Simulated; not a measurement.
## Convergence notes, G0W0 on ScF3 (Pm-3m)

A 4-atom cell of ScF3 started from a crystallographic database, relaxed with r2SCAN; one-shot G0W0 without spin-orbit coupling. Calculated for a static, non-magnetic cell.

```cif
data_structure
_symmetry_space_group_name_H-M 'P 1'
_symmetry_Int_Tables_number 1
_cell_length_a 4.0297
_cell_length_b 4.0297
_cell_length_c 4.0297
_cell_angle_alpha 89.996
_cell_angle_beta 89.996
_cell_angle_gamma 89.996
_cell_volume 65.44
loop_
_atom_site_label
_atom_site_type_symbol
_atom_site_fract_x
_atom_site_fract_y
_atom_site_fract_z
_atom_site_occupancy
Sc1 Sc 0.00000 0.00000 0.00000 1
F1 F 0.50000 0.00000 0.00000 1
F2 F 0.00000 0.50000 0.00000 1
F3 F 0.00000 0.00000 0.50000 1
```

Gaps are read over the mesh points alone. G0W0 values are finite-basis, finite-mesh values.

| start | potentials | frequency model | mesh | empty bands | screening cutoff (eV) | Kohn-Sham gap (eV) | G0W0 gap (eV) |
| --- | --- | --- | --- | --- | --- | --- | --- |
| r2SCAN | PAW | contour deformation | 4×4×4 | 148 | 100 | 6.98 | 11.28 |
| r2SCAN | PAW | contour deformation | 4×4×4 | 358 | 180 | 6.98 | 11.24 |
| r2SCAN | PAW | contour deformation | 4×4×4 | 696 | 260 | 6.98 | 11.30 |
| HSE06 | PAW | contour deformation | 4×4×4 | 358 | 180 | 8.80 | 12.10 |
| PBE | PAW | contour deformation | 4×4×4 | 358 | 180 | 6.27 | 10.88 |
| PBE0 | PAW | contour deformation | 4×4×4 | 358 | 180 | 9.59 | 12.41 |
| r2SCAN | PAW | Godby-Needs pole | 4×4×4 | 358 | 180 | 6.98 | 11.35 |
| r2SCAN | norm-conserving | contour deformation | 4×4×4 | 358 | 180 | 7.00 | 11.26 |

The quasiparticle gap on this mesh is 11.30 eV (R to Γ), against 6.98 eV from r2SCAN: +4.32 eV. Renormalisation factors Z lie between 0.77 and 0.81.

Raising bands and cutoff together moves the gap by -0.04 eV (100 to 180 eV), then +0.06 eV (180 to 260 eV); the last step is still large, so the basis limit isn't reached. Starting from HSE06 (8.80 eV against r2SCAN's 6.98 eV) gives 12.10 eV, +0.86 eV from G0W0@r2SCAN at the same screening cutoff. Starting from PBE (6.27 eV against r2SCAN's 6.98 eV) gives 10.88 eV, -0.36 eV from G0W0@r2SCAN at the same screening cutoff. Starting from PBE0 (9.59 eV against r2SCAN's 6.98 eV) gives 12.41 eV, +1.17 eV from G0W0@r2SCAN at the same screening cutoff. The Godby-Needs plasmon pole differs from contour deformation by +0.11 eV. Norm-conserving potentials (wave cutoff 1290 eV against 500 eV) shift the quasiparticle gap by +0.02 eV and the r2SCAN gap by +0.02 eV. r2SCAN runs take a wave cutoff of 500 eV.

Time and hardware: 8 timed runs behind this (inputs of 4 atoms) took 6.3 to 43 s of wall time each (median 17 s), on one NVIDIA H100 GPU, with 2 threads of AMD EPYC 7R13 (Zen 3). The hosts were shared with other jobs. The program was a development build.
